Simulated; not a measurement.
Crystal: Ge.

```
Ge
1.0
     1.39715   -2.60052    0.00000
     1.39715    2.60052    0.00000
     0.00000    0.00000    2.69823
Ge
1
Direct
  0.50000 0.50000 0.00000
```

This isn't the form of Ge at room conditions, which is diamond.

Base run:

| Property | Result |
| --- | --- |
| Program | unnamed code |
| Functional | LDA |
| Potentials or basis | all-electron LAPW, scalar-relativistic |
| Cutoff | 247 eV |
| Density cutoff | 990 eV |
| Basis error allowed | 0.001 eV/atom |
| k mesh | 11 × 11 × 10 |
| Occupations | fermi-dirac, width 0.05 eV |
| Spin | no spin polarisation |

Its results: pressure -5.6 GPa.

Question: The run is repeated on the same cell with these changes: functional from LDA to r2SCAN. What comes out?

Answer: Pressure -3.1 GPa.

Not every run made on this cell is shown here.

Wall times: LDA band structure, 7.8 s; r2SCAN band structure, 12 s. They ran on one thread of Intel Xeon 6975P-C (Granite Rapids). This isn't a like-for-like benchmark. The hosts were shared, and the program was a development build.
